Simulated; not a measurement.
Wanted: the native input for a run.

| Item | Value |
| --- | --- |
| Task | relaxation of cell and atoms |
| Functional | PBE |
| Dispersion | D3(BJ) |
| Potentials or basis | built-in PAW |
| Cutoff | 420 eV (not typed: the program's choice for these potentials) |
| k mesh | 9 × 9 × 9 |
| Occupations | fermi-dirac, width 0.05 eV |
| Spin | no spin polarisation |

Crystal: YN.

```
Y N
1.0
     0.00000    2.43850    2.43850
     2.43850    0.00000    2.43850
     2.43850    2.43850    0.00000
Y N
1 1
Direct
  0.00000 0.00000 0.00000
  0.50000 0.50000 0.50000
```

These files were run (other wordings do the same):

input.yaml

```yaml
crystal:
  lattice:
    - [0.0, 2.4385, 2.4385]
    - [2.4385, 0.0, 2.4385]
    - [2.4385, 2.4385, 0.0]
  atoms:
    - { symbol: "Y", position: [0.0, 0.0, 0.0] }
    - { symbol: "N", position: [0.5, 0.5, 0.5] }
hamiltonian:
  xc: pbe
  pseudopotentials: { kind: paw }
  dispersion: d3bj
kpoints:
  mp_grid: { grid: [9, 9, 9] }
scf:
  occupations: { method: fermi_dirac, width: 0.05 }
output:
  forces: true
  stress: true
  eigenvalues: true
relax:
  f_tol: 0.01
  max_steps: 40
  cell: { stress_tol: 0.05 }
```

Potentials or basis: built-in PAW.

The run is started by

```console
$ dft run input.yaml --threads 2 --pin off --max-ram 5632MiB --backend cpu --events-out ev --progress --plain --runs-dir out
```

Results of the run:

* Relaxed volume: 14.43 Å³/atom
* Relaxed cell: a = 3.443 Å, b = 3.443 Å, c = 3.443 Å, α = 60.00°, β = 60.00°, γ = 60.00°
* Space group after relaxing (to 0.05 Å): Fm-3m (No. 225)
* Energy gained by relaxing: 0.2 meV/atom
* Ionic steps: 3
* Pressure after relaxing: 0.0 GPa
* Band gap on the k mesh: 0.23 eV, indirect (least direct gap 0.63 eV)

Caveat: odd divisions of the mesh miss points on the zone boundary, where band edges often lie, so the gap on the mesh can be too wide; the plane-wave basis is chosen anew once the cell has moved, so the energies of steps on either side of that aren't comparable.

Wall time 1.8 s on 2 threads of Arm Neoverse V2, with other jobs on the host, peak memory 0.29 GiB.
